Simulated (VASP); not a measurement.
# Si2N2O (Cmc2_1) in VASP: single point with HSE06

Aim: the single point of Si2N2O with HSE06.

Program: VASP 6.6.1. These are calculated values, not measurements. Logs are shortened: lines on timing, memory, paths and dates and some standing lists are left out, and cuts for length are marked.

### Step 1. The crystal as given

It takes space group Cmc2_1 (No. 36, orthorhombic). The conventional cell has a = 8.928 Å, b = 5.519 Å, c = 4.867 Å, α = 90.00°, β = 90.00°, γ = 90.00°. Si (site symmetry 1) is surrounded by 1 O at 1.63 Å and 3 N at 1.73 Å. Around N (site symmetry 1) lie 3 Si at 1.73 Å. O (site symmetry m) has 2 Si at 1.63 Å as nearest neighbours.

The cell comes from a database or a generator and needn't be the stable form of this composition.

### Step 2. Single point, HSE06

Input file POSCAR:

```
Si2N2O
1.0
    4.4640200000     -2.7596800000      0.0000000000
    4.4640200000      2.7596800000      0.0000000000
    0.0000000000      0.0000000000      4.8669700000
Si N O
4 4 2
Direct
    0.0260900000      0.3274600000      0.2710200000
    0.9739100000      0.6725400000      0.7710200000
    0.3274600000      0.0260900000      0.7710200000
    0.6725400000      0.9739100000      0.2710200000
    0.0944900000      0.3425100000      0.6160400000
    0.9055100000      0.6574900000      0.1160400000
    0.3425100000      0.0944900000      0.1160400000
    0.6574900000      0.9055100000      0.6160400000
    0.7890900000      0.2109100000      0.2186000000
    0.2109100000      0.7890900000      0.7186000000
```

Input file INCAR.step1:

```
PREC = Accurate
ENCUT = 520
EDIFF = 1E-5
ISMEAR = 0
SIGMA = 0.02
LREAL = F
LASPH = T
NELM = 100
ALGO = Normal
ISIF = 2
LWAVE = T
NBANDS = 35
GGA = PE
```

Input file INCAR.step2:

```
PREC = Accurate
ENCUT = 520
EDIFF = 1E-7
ISMEAR = 0
SIGMA = 0.02
LREAL = F
LASPH = T
NELM = 100
ALGO = Normal
ISIF = 2
LWAVE = F
LCHARG = T
GGA = PE
LHFCALC = T
HFSCREEN = 0.2
PRECFOCK = Fast
LELF = T
LVHAR = T
NBANDS = 35
ISTART = 1
```

Input file KPOINTS:

```
Automatic mesh
0
Gamma
  4 4 4
```

Potentials or basis: VASP PAW PBE potentials, release 64 (Si, N, O).

Run with:

```
$ cat potpaw_PBE.64/Si/POTCAR potpaw_PBE.64/N/POTCAR potpaw_PBE.64/O/POTCAR > POTCAR
$ cp INCAR.step1 INCAR
$ mpirun -np 1 vasp_std > vasp.out
$ cp INCAR.step2 INCAR
$ mpirun -np 1 vasp_std > vasp.out
```

OUTCAR:

```text
PREC = Accurate
   ENCUT = 520
   EDIFF = 1E-7
   ISMEAR = 0
   LREAL = F
   LASPH = T
   NELM = 100
   ISIF = 2
   GGA = PE
   LHFCALC = T
   HFSCREEN = 0.2
   PRECFOCK = Fast
   ISTART = 1

 ion  position               nearest neighbor table
   1  0.026  0.327  0.271-   9 1.63   5 1.73   6 1.73   7 1.73   3 2.95   3 2.95   2 2.97   2 2.97
                             4 3.05   4 3.05
   2  0.974  0.673  0.771-  10 1.63   6 1.73   5 1.73   8 1.73   4 2.95   4 2.95   1 2.97   1 2.97
                             3 3.05   3 3.05
   3  0.327  0.026  0.771-  10 1.63   7 1.73   8 1.73   5 1.73   1 2.95   1 2.95   4 2.97   4 2.97
                             2 3.05   2 3.05
   4  0.673  0.974  0.271-   9 1.63   8 1.73   7 1.73   6 1.73   2 2.95   2 2.95   3 2.97   3 2.97
                             1 3.05   1 3.05
   5  0.094  0.343  0.616-   1 1.73   2 1.73   3 1.73
   6  0.906  0.657  0.116-   2 1.73   1 1.73   4 1.73
   7  0.343  0.094  0.116-   3 1.73   4 1.73   1 1.73
   8  0.657  0.906  0.616-   4 1.73   3 1.73   2 1.73
   9  0.789  0.211  0.219-   4 1.63   1 1.63
  10  0.211  0.789  0.719-   2 1.63   3 1.63

  LATTYP: Found a base centered orthorhombic cell.
 ALAT       =     5.5193600000
 B/A-ratio  =     1.6175860969
 C/A-ratio  =     0.8817997014

  Lattice vectors:

 A1 = (  -4.4640200000,  -2.7596800000,   0.0000000000)
 A2 = (   4.4640200000,  -2.7596800000,   0.0000000000)
 A3 = (   0.0000000000,   0.0000000000,   4.8669700000)

Analysis of symmetry for initial positions (statically):
=====================================================================
 Subroutine PRICEL returns:
 Original cell was already a primitive cell.

 Routine SETGRP: Setting up the symmetry group for a
 base centered orthorhombic supercell.

 Subroutine GETGRP returns: Found  4 space group operations
 (whereof  2 operations were pure point group operations)
 out of a pool of  8 trial point group operations.

The static configuration has the point symmetry C_1h.
 The point group associated with its full space group is C_2v.

Analysis of symmetry for dynamics (positions and initial velocities):
=====================================================================
 Subroutine PRICEL returns:
 Original cell was already a primitive cell.

 Routine SETGRP: Setting up the symmetry group for a
 base centered orthorhombic supercell.

 Subroutine GETGRP returns: Found  4 space group operations
 (whereof  2 operations were pure point group operations)
 out of a pool of  8 trial point group operations.

The dynamic configuration has the point symmetry C_1h.
 The point group associated with its full space group is C_2v.

 Subroutine INISYM returns: Found  4 space group operations
 (whereof  2 operations are pure point group operations),
 and found     1 'primitive' translations

----------------------------------------------------------------------------------------

                                     Primitive cell

  volume of cell :     119.9150

  direct lattice vectors                    reciprocal lattice vectors
     4.464020000 -2.759680000  0.000000000     0.112006667 -0.181180427  0.000000000
     4.464020000  2.759680000  0.000000000     0.112006667  0.181180427  0.000000000
     0.000000000  0.000000000  4.866970000     0.000000000  0.000000000  0.205466646

  length of vectors
     5.248171897  5.248171897  4.866970000     0.213006667  0.213006667  0.205466646

  position of ions in fractional coordinates (direct lattice)
     0.026090000  0.327460000  0.271020000
     0.973910000  0.672540000  0.771020000
     0.327460000  0.026090000  0.771020000
     0.672540000  0.973910000  0.271020000
     0.094490000  0.342510000  0.616040000
     0.905510000  0.657490000  0.116040000
     0.342510000  0.094490000  0.116040000
     0.657490000  0.905510000  0.616040000
     0.789090000  0.210910000  0.218600000
     0.210910000  0.789090000  0.718600000

  ion indices of the primitive-cell ions
   primitive index   ion index
                 1           1
                 2           2
                 3           3
                 4           4
                 5           5
                 6           6
                 7           7
                 8           8
                 9           9
                10          10

----------------------------------------------------------------------------------------

 KPOINTS: Automatic mesh

Automatic generation of k-mesh.
 Grid dimensions read from file:
 generate k-points for:    4    4    4

 Generating k-lattice:

  Cartesian coordinates                     Fractional coordinates (reciprocal lattice)
     0.028001667 -0.045295107  0.000000000     0.250000000  0.000000000  0.000000000
     0.028001667  0.045295107  0.000000000     0.000000000  0.250000000  0.000000000
     0.000000000  0.000000000  0.051366661     0.000000000  0.000000000  0.250000000

  Length of vectors
     0.053251667  0.053251667  0.051366661

  Shift w.r.t. Gamma in fractional coordinates (k-lattice)
     0.000000000  0.000000000  0.000000000

 Subroutine IBZKPT returns following result:
 ===========================================

 Found     21 irreducible k-points:

 Following reciprocal coordinates:
            Coordinates               Weight
  0.000000  0.000000  0.000000      1.000000
  0.250000 -0.000000  0.000000      4.000000
  0.500000 -0.000000  0.000000      2.000000
  0.250000  0.250000  0.000000      2.000000
  0.500000  0.250000  0.000000      4.000000
 -0.250000  0.250000  0.000000      2.000000
[... 13 lines left out ...]
 -0.250000  0.250000  0.500000      2.000000
  0.500000  0.500000  0.500000      1.000000
   k-points           NKPTS =     21   k-points in BZ     NKDIM =     64   number of bands    NBANDS=     35
   number of dos      NEDOS =    301   number of ions     NIONS =     10
   total plane-waves  NPLWV =  57600
   dimension x,y,z NGX =    40 NGY =   40 NGZ =   36
   dimension x,y,z NGXF=    80 NGYF=   80 NGZF=   72
   ions per type =               4   4   2
   NGX,Y,Z   is equivalent  to a cutoff of  12.67, 12.67, 12.30 a.u.
   NGXF,Y,Z  is equivalent  to a cutoff of  25.34, 25.34, 24.59 a.u.
 SYSTEM =  unknown system
   PREC   = accura    normal or accurate (medium, high low for compatibility)
   ISTART =      1    job   : 0-new  1-cont  2-samecut
   ICHARG =      0    charge: 1-file 2-atom 10-const
   ISPIN  =      1    spin polarized calculation?
   LNONCOLLINEAR =      F non collinear calculations
   LSORBIT =      F    spin-orbit coupling
   LASPH  =      T    aspherical Exc in radial PAW
   ENCUT  =  520.0 eV  38.22 Ry    6.18 a.u.   9.76  9.76  9.05*2*pi/ulx,y,z
   NELM   =    100;   NELMIN=  2; NELMDL=  0     # of ELM steps
   EDIFF  = 0.1E-06   stopping-criterion for ELM
   LREAL  =      F    real-space projection
   EDIFFG = 0.1E-05   stopping-criterion for IOM
   NSW    =      0    number of steps for IOM
   IBRION =     -1    ionic relax: 0-MD 1-quasi-New 2-CG
   NFREE  =      0    steps in history (QN), initial steepest desc. (CG)
   ISIF   =      2    stress and relaxation
   ISYM   =      3    0-nonsym 1-usesym 2-fastsym
   POTIM  = 0.5000    time-step for ionic-motion
   TEBEG  =    0.0;   TEEND  =   0.0 temperature during run
   PSTRESS=    0.0 pullay stress
   NELECT =      48.0000    total number of electrons
   NUPDOWN=      -1.0000    fix difference up-down
   EMIN   =  10.00;   EMAX   =-10.00  energy-range for DOS
   EFERMI =   0.00;   METHOD = LEGACY
   ISMEAR =     0;   SIGMA  =   0.02  broadening in eV -4-tet -1-fermi 0-gaus
   EFERMI_NEDOS =   21; number of points for ismear=-14 and -15
   IALGO  =     38    algorithm
   IMIX   =      1    mixing-type and parameters
     AMIX     =   0.40;   BMIX     =  1.00
     AMIX_MAG =   1.60;   BMIX_MAG =  1.00
  volume/ion in A,a.u.               =      11.99        80.92
  Fermi-wavevector in a.u.,A,eV,Ry     =   1.206509  2.279972 19.805526  1.455665
  Thomas-Fermi vector in A             =   2.342175
   LORBIT       =      0    0 simple, 1 ext, 2 COOP (PROOUT), +10 PAW based schemes
   GGA     = PE    functional components
   LHFCALC =     T    Hartree Fock is set to
   PRECFOCK=fast      Normal, Fast or Accurate (Low or Medium for compatibility)
   ENCUT4O =  -1.0   cutoff for four orbital integrals eV
   NKREDX  =     1    reduce k-point grid by
   NKREDY  =     1    reduce k-point grid by
   NKREDZ  =     1    reduce k-point grid by
   AEXX    =    0.2500 exact exchange contribution
   HFSCREEN=    0.2000 screening length (either q_TF or 0.3 A-1)
   HFSCREENC=   0.2000 screening length for correlation (either q_TF or 0.3 A-1)
   ENCUTFOCK=  -1.0 apply spherical cutoff to Coloumb kernel
   IVDW    =     0    specifies the selected vdW correction
   LEPSILON=     F    determine dielectric tensor
   LRPA    =     F    only Hartree local field effects (RPA)
 non-spin polarized calculation
 Gauss-broadening in eV      SIGMA  =   0.02
  energy-cutoff  :      520.00
  volume of cell :      119.92
 maximum number of plane-waves:      3242
  NGX = 24; NGY = 24; NGZ = 20

 number of electron      48.0000000 magnetization

 Free energy of the ion-electron system (eV)
  ---------------------------------------------------
  ext. energy  EPLUGINS =         0.00000000
  ---------------------------------------------------
  free energy    TOTEN  =       -98.11364217 eV

  energy without entropy =      -98.11364217  energy(sigma->0) =      -98.11364217

 E-fermi :   3.1051     XC(G=0):  -8.0302

 val. band max:        2.9451593565   @ k =   0.0000   0.0000   0.0000
 cond. band min:       9.5127842117   @ k =   0.0000   0.0000   0.0000
 fundamental gap:      6.5676248552
 Fermi energy:         3.1051194376

 k-point     1 :       0.0000    0.0000    0.0000
  band No.  band energies     occupation
      1     -18.1727      2.00000
      2     -17.6836      2.00000
      3     -14.7484      2.00000
      4     -12.8805      2.00000
      5     -12.6951      2.00000
      6     -12.6259      2.00000
[... 27 lines left out ...]
     34      14.1956      0.00000
     35      14.7220      0.00000

 k-point     2 :       0.2500   -0.0000    0.0000
  band No.  band energies     occupation
      1     -18.0926      2.00000
      2     -17.6945      2.00000
      3     -14.7000      2.00000
      4     -13.6786      2.00000
      5     -12.5396      2.00000
      6     -12.2646      2.00000
[... 27 lines left out ...]
     34      14.4454      0.00000
     35      14.7351      0.00000

 k-point     3 :       0.5000   -0.0000    0.0000
  band No.  band energies     occupation
      1     -17.9948      2.00000
      2     -17.7204      2.00000
      3     -14.5366      2.00000
      4     -14.2410      2.00000
      5     -12.3366      2.00000
      6     -12.3207      2.00000
[... 27 lines left out ...]
     34      14.4507      0.00000
     35      14.5285      0.00000
[... 609 lines left out ...]
 k-point    20 :      -0.2500    0.2500    0.5000
  band No.  band energies     occupation
      1     -17.8370      2.00000
      2     -17.8370      2.00000
      3     -13.6600      2.00000
      4     -13.6600      2.00000
      5     -13.4287      2.00000
      6     -13.4287      2.00000
[... 27 lines left out ...]
     34      13.8912      0.00000
     35      15.7024      0.00000

 k-point    21 :       0.5000    0.5000    0.5000
  band No.  band energies     occupation
      1     -17.7825      2.00000
      2     -17.7825      2.00000
      3     -14.3593      2.00000
      4     -14.3593      2.00000
      5     -12.6795      2.00000
      6     -12.6795      2.00000
[... 27 lines left out ...]
     34      15.0075      0.00000
     35      15.2412      0.00000

------------------------ aborting loop because EDIFF is reached ----------------------------------------

  FORCE on cell =-STRESS in cart. coord.  units (eV):
  Direction    XX          YY          ZZ          XY          YZ          ZX
  --------------------------------------------------------------------------------------
  -------------------------------------------------------------------------------------
  Total       -2.7041246     -2.0418039     -2.0073244      0.0000000      0.0000000      0.0000000
  in kB      -36.1296509    -27.2804224    -26.8197441      0.0000000      0.0000000      0.0000000
  external PRESSURE =     -30.0766058 kB  Pullay stress =       0.0000000 kB

 VOLUME and BASIS-vectors are now :
 -----------------------------------------------------------------------------
  energy-cutoff  :      520.00
  volume of cell :      119.92
      direct lattice vectors                 reciprocal lattice vectors
     4.464020000 -2.759680000  0.000000000     0.112006667 -0.181180427  0.000000000
     4.464020000  2.759680000  0.000000000     0.112006667  0.181180427  0.000000000
     0.000000000  0.000000000  4.866970000     0.000000000  0.000000000  0.205466646

 POSITION                                       TOTAL-FORCE (eV/Angst)
 -----------------------------------------------------------------------------------
      1.57825      0.83168      1.31905        -0.097832      0.028537     -0.019071
      7.34979     -0.83168      3.75253         0.097832     -0.028537     -0.019071
      1.57825     -0.83168      3.75253        -0.097832     -0.028537     -0.019071
      7.34979      0.83168      1.31905         0.097832      0.028537     -0.019071
      1.95078      0.68446      2.99825         0.016369     -0.017130     -0.048202
      6.97726     -0.68446      0.56476        -0.016369      0.017130     -0.048202
      1.95078     -0.68446      0.56476         0.016369      0.017130     -0.048202
      6.97726      0.68446      2.99825        -0.016369     -0.017130     -0.048202
      4.46402     -1.59559      1.06392         0.000000     -0.163381      0.134544
      4.46402      1.59559      3.49740         0.000000      0.163381      0.134544
 -----------------------------------------------------------------------------------
    total drift:                               -0.000001     -0.000004     -0.011159

  FREE ENERGIE OF THE ION-ELECTRON SYSTEM (eV)
  ---------------------------------------------------
  free  energy   TOTEN  =       -98.1136421652 eV

  energy  without entropy=      -98.1136421652  energy(sigma->0) =      -98.11364217
```

Wall time 68 min (1 thread of AMD EPYC 9R45 (Zen 5), shared host); peak memory 0.38 GiB.

What came out:

```yaml
Free_energy: -98.1136 eV
Pressure: -3.0 GPa
Largest_force: 0.212 eV/Å
Band_gap_on_the_k_mesh: 6.57 eV, direct
```

Forces on the atoms (eV/Å):
```
Si  -0.098  0.029 -0.019
Si   0.098 -0.029 -0.019
Si  -0.098 -0.029 -0.019
Si   0.098  0.029 -0.019
N    0.016 -0.017 -0.048
N   -0.016  0.017 -0.048
N    0.016  0.017 -0.048
N   -0.016 -0.017 -0.048
O    0.000 -0.163  0.135
O    0.000  0.163  0.135
```

Stress tensor (GPa, compression positive):
```
-3.61  0.00  0.00
 0.00 -2.73  0.00
 0.00  0.00 -2.68
```

Caveat: the PAW data sets were made with another functional, which shifts forces and pressure a little.
